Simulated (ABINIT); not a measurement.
Wanted: the native input for an ABINIT 10.8.3 (patched build) run.

* Task: band structure
* Functional: LDA
* Potentials or basis: JTH PAW PBE v2.0
* Cutoff: 844 eV
* k mesh: 7 × 7 × 7
* Occupations: fermi-dirac, width 0.05 eV
* Spin: collinear spin, ferromagnetic start
* Starting moments: [0.0, 4.0] μB
* Fine-grid cutoff: 1442.2 eV

Crystal: MnPd.

```
Pd Mn
1.0
     3.11013    0.00000    0.00000
     0.00000    3.11013    0.00000
     0.00000    0.00000    3.11013
Pd Mn
1 1
Direct
  0.50000 0.50000 0.50000
  0.00000 0.00000 0.00000
```

The cell comes from a database or a generator and needn't be the stable form of this composition.

These files were run (other wordings do the same):

run.abi

```
ndtset 2

pp_dirpath "./"
pseudos "Pd.GGA_PBE-JTH.xml, Mn.GGA_PBE-JTH.xml"

acell 3.11012508 3.11012508 3.11012508 Angstrom
rprim
     1.0000000000     0.0000000000     0.0000000000
     0.0000000000     1.0000000000     0.0000000000
     0.0000000000     0.0000000000     1.0000000000
ntypat 2
znucl 46 25
natom 2
typat 1 2
xred
     0.5000000000     0.5000000000     0.5000000000
     0.0000000000     0.0000000000     0.0000000000

ecut 31.0
pawecutdg 53.0

ixc 7

occopt 3
tsmear 0.00183747

nsppol 2
spinat
     0.0000000000     0.0000000000     0.0000000000
     0.0000000000     0.0000000000     4.0000000000

nstep 100

iomode 3
prtwf 0
prteig 0
prtebands 0
prtden1 1
prtvha1 1
prtvclmb1 1
prtpot1 1

kptopt1 1
ngkpt1 7 7 7
nshiftk1 1
shiftk1 0.0 0.0 0.0
nband1 22
tolvrs1 1.0e-9

iscf2 -2
getden2 1
nband2 28
nbdbuf2 4
tolwfr2 1.0e-11
kptopt2 -5
ndivsm2 6
prteig2 1
prtvol2 -3
kptbounds2
     0.0000000000     0.0000000000     0.0000000000
     0.0000000000     0.5000000000     0.0000000000
     0.5000000000     0.5000000000     0.0000000000
     0.0000000000     0.0000000000     0.0000000000
     0.5000000000     0.5000000000     0.5000000000
     0.0000000000     0.5000000000     0.0000000000
```

Potentials or basis: JTH PAW PBE v2.0.

Launch:

```sh
$ abinit run.abi > log 2>&1
```

Results of the run:

```json
{
 "Pressure": "-10.7 GPa",
 "Band gap on the k mesh": "none (metal or under the smearing width)",
 "Net moment": "4.49 μB per cell",
 "Site moments": "Pd +0.42; Mn +3.78 μB",
 "Valence electrons inside the program's atomic spheres": "Pd 16.94; Mn 13.09"
}
```

Caveat: the PAW data sets were made with another functional, which shifts forces and pressure a little.

Wall time 3 min on 1 thread of Arm Neoverse V1, with other jobs on the host, peak memory 0.15 GiB.
